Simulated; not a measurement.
## Density of states of ScAg

Space group Pm-3m (No. 221). a = 3.412 Å, b = 3.412 Å, c = 3.412 Å, α = 90.00°, β = 90.00°, γ = 90.00°
```json
{"atom": "Sc", "site": "1b", "symmetry": "m-3m", "x": "0.5000", "y": "0.5000", "z": "0.5000"}
{"atom": "Ag", "site": "1a", "symmetry": "m-3m", "x": "0.0000", "y": "0.0000", "z": "0.0000"}
```

The runs use the primitive cell with vectors (3.412, 0.000, 0.000), (0.000, 3.412, 0.000), (0.000, 0.000, 3.412) Å, to which the k mesh refers.

The cell is COD entry 1509537, as deposited and not checked against the literature; nothing was relaxed.

Theory: DFT, PBE, all-electron LAPW, scalar-relativistic.

Numerical set-up: a Γ-centred 10×10×10 k mesh, Fermi–Dirac smearing of 0.05 eV, basis error target 0.5 meV/atom, no spin polarisation.

States per eV and cell, averaged over 0.4 eV, from -7.0 to 0.4 eV, with energies (bin centres) from the Fermi level; empty bins are left out. The partial columns, the largest 3 alone, are projections on Löwdin-orthogonalised atomic shells (those that the program's projection atoms carry: the occupied ones and, for some elements, an empty d or f shell; other empty shells have no column), summed over atoms of an element. Weights on diffuse s and p shells depend on that basis and aren't pure angular character.

```json
{"E (eV)": "-6.9", "total": "0.01", "Ag 4d": "0.00", "Sc 3d": "0.00", "Ag 5s": "0.00"}
{"E (eV)": "-6.5", "total": "0.12", "Ag 4d": "0.00", "Sc 3d": "0.00", "Ag 5s": "0.05"}
{"E (eV)": "-6.1", "total": "0.26", "Ag 4d": "0.03", "Sc 3d": "0.00", "Ag 5s": "0.11"}
{"E (eV)": "-5.7", "total": "2.94", "Ag 4d": "2.27", "Sc 3d": "0.12", "Ag 5s": "0.24"}
{"E (eV)": "-5.3", "total": "9.14", "Ag 4d": "8.21", "Sc 3d": "0.37", "Ag 5s": "0.28"}
{"E (eV)": "-4.9", "total": "10.01", "Ag 4d": "9.48", "Sc 3d": "0.32", "Ag 5s": "0.13"}
{"E (eV)": "-4.5", "total": "3.15", "Ag 4d": "2.85", "Sc 3d": "0.07", "Ag 5s": "0.13"}
{"E (eV)": "-4.1", "total": "0.89", "Ag 4d": "0.59", "Sc 3d": "0.04", "Ag 5s": "0.14"}
{"E (eV)": "-3.7", "total": "0.50", "Ag 4d": "0.12", "Sc 3d": "0.06", "Ag 5s": "0.17"}
{"E (eV)": "-3.3", "total": "0.57", "Ag 4d": "0.10", "Sc 3d": "0.10", "Ag 5s": "0.20"}
{"E (eV)": "-2.9", "total": "0.68", "Ag 4d": "0.11", "Sc 3d": "0.15", "Ag 5s": "0.26"}
{"E (eV)": "-2.5", "total": "0.82", "Ag 4d": "0.13", "Sc 3d": "0.24", "Ag 5s": "0.35"}
{"E (eV)": "-2.1", "total": "0.83", "Ag 4d": "0.11", "Sc 3d": "0.34", "Ag 5s": "0.29"}
{"E (eV)": "-1.7", "total": "0.54", "Ag 4d": "0.05", "Sc 3d": "0.25", "Ag 5s": "0.11"}
{"E (eV)": "-1.3", "total": "0.54", "Ag 4d": "0.04", "Sc 3d": "0.24", "Ag 5s": "0.06"}
{"E (eV)": "-0.9", "total": "1.32", "Ag 4d": "0.06", "Sc 3d": "0.79", "Ag 5s": "0.07"}
{"E (eV)": "-0.5", "total": "1.69", "Ag 4d": "0.09", "Sc 3d": "1.02", "Ag 5s": "0.06"}
{"E (eV)": "-0.1", "total": "1.46", "Ag 4d": "0.07", "Sc 3d": "0.99", "Ag 5s": "0.06"}
{"E (eV)": "0.3", "total": "4.08", "Ag 4d": "0.17", "Sc 3d": "3.40", "Ag 5s": "0.05"}
```

Task: Which of the resolved shells contributes most within 0.3 eV of the Fermi level?

Result: Sc 3d, with 72 % of all states there; Ag 4d follows with 4 %.

Task: Where is the centre of the filled Ag 4d states between -14 eV and the top of the filled states?

Result: -4.96 eV from the Fermi level.

Run time: the run behind this (2 atoms in its input) needed 29 s of wall time on one thread (processor not recorded). The program was a development build.
